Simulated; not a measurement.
Compressing TaRu: a fit and a missing row

TaRu, Pm-3m, a = 3.140 Å. The structure is a COD entry; whether it is the stable form wasn't checked. The program: PBEsol, PAW, 420 eV, Γ-centred 14×14×14 mesh on 2 atoms, Gaussian smearing 0.10 eV; no spin polarisation. Symmetry fixes shape and atoms, so the cell is only scaled; pressure is positive in compression.

```
V (Å³/atom) P (GPa)
     13.620    45.38
     14.084    31.16
     14.548        ?
     15.012     8.79
     15.477     0.00
     15.941    -7.53
     16.405   -13.96
     17.024   -21.07
```

Question: Take V0 = 15.477 Å³/atom, fit the third-order Birch–Murnaghan form to the other rows, and predict the missing pressure.

Answer: With the Eulerian strain f = ½[(V0/V)^(2/3) − 1] and y = P/[3f(1 + 2f)^(5/2)], the form is the line y = B0 + 1.5 B0 (B0′ − 4) f. Rows (f, y): 0.04447, 274.9; 0.03245, 273.5; 0.01027, 271.2; -0.00975, 270.4; -0.01904, 269.3; -0.03077, 267.5. Means f = 0.004605, y = 271.13; Σ(Δf)² = 0.004413, ΣΔfΔy = 0.3988; the slope is their ratio. y = 270.7 + 90.37 f GPa, so B0 = 270.7 GPa and B0′ = 4 + 2 × (90.37)/(3 × 270.7) = 4.22. At V = 14.548, f = 0.02107, y = 272.60 and P = 19.10 GPa. The run gave 19.07 GPa, so the fit is 0.03 GPa too high, within twice the rms miss on the fitted rows (0.02 GPa).

Spin–orbit coupling is left out, which can shift energies with elements as heavy as these.

Wall time of the runs with 2 atoms in the input, where recorded: PBEsol single point (7 runs), 1.8 to 2.4 s each; PBEsol cell relaxation, 7.7 s. They ran on one thread of Intel Xeon 6975P-C (Granite Rapids). This isn't a like-for-like benchmark. The hosts were shared, so the times are rough. The program was a development build.
